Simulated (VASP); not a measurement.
Write the native input for VASP 6.6.1 that does the following.

| Quantity | Value |
| --- | --- |
| Task | single point |
| Functional | PBEsol |
| Potentials or basis | VASP PAW PBE potentials, release 64 (Sn_d, S) |
| Cutoff | 520 eV |
| k mesh | 9 × 9 × 6 |
| Occupations | gaussian, width 0.05 eV |
| Spin | no spin polarisation |
| Dipole correction | no |
| Further INCAR settings | ALGO = Fast; EDIFF = 1e-06; NBANDS = 20 |

The structure of SnS2 lies in POSCAR:

```
SnS2
1.0
    3.5983003419      0.0000000000      0.0000000000
   -1.7991501709      3.1162195065      0.0000000000
    0.0000000000      0.0000000000      5.4940000000
Sn S
1 2
Direct
    0.0000000000      0.0000000000      0.0000000000
    0.6345765011      0.2691530021      0.2639000000
    0.3333333333      0.6666666667      0.7361000000
```

The cell isn't the ideal one: atom 2 (S) moved by (-0.200, +0.000) A along y and z.

One way to write it, as run:

INCAR

```
PREC = Accurate
ENCUT = 520
EDIFF = 1E-6
ISMEAR = 0
SIGMA = 0.05
LREAL = F
LASPH = T
NELM = 100
ALGO = Fast
ISIF = 2
LWAVE = F
LCHARG = F
GGA = PS
NBANDS = 20
```

KPOINTS

```
Automatic mesh
0
Gamma
  9 9 6
```

Potentials or basis: VASP PAW PBE potentials, release 64 (Sn_d, S).

The run is started by

```console
$ cat potpaw_PBE.64/Sn_d/POTCAR potpaw_PBE.64/S/POTCAR > POTCAR
$ mpirun -np 1 vasp_std > vasp.out
```

It gave:

The pressure is 6.2 GPa, the largest force is 1.014 eV/Å and the band gap on the k mesh is 0.84 eV, indirect (least direct gap 1.67 eV).

Caveat: the PAW data sets were made with another functional, which shifts forces and pressure a little; spin-orbit coupling is left out, which moves the levels of the heavy elements; an odd mesh through Γ misses points on the zone boundary, where band edges often lie.

Wall time 2.8 min on 1 thread of Intel(R) Xeon(R) Platinum 8488C (Sapphire Rapids), with other jobs on the host, peak memory 0.28 GiB.
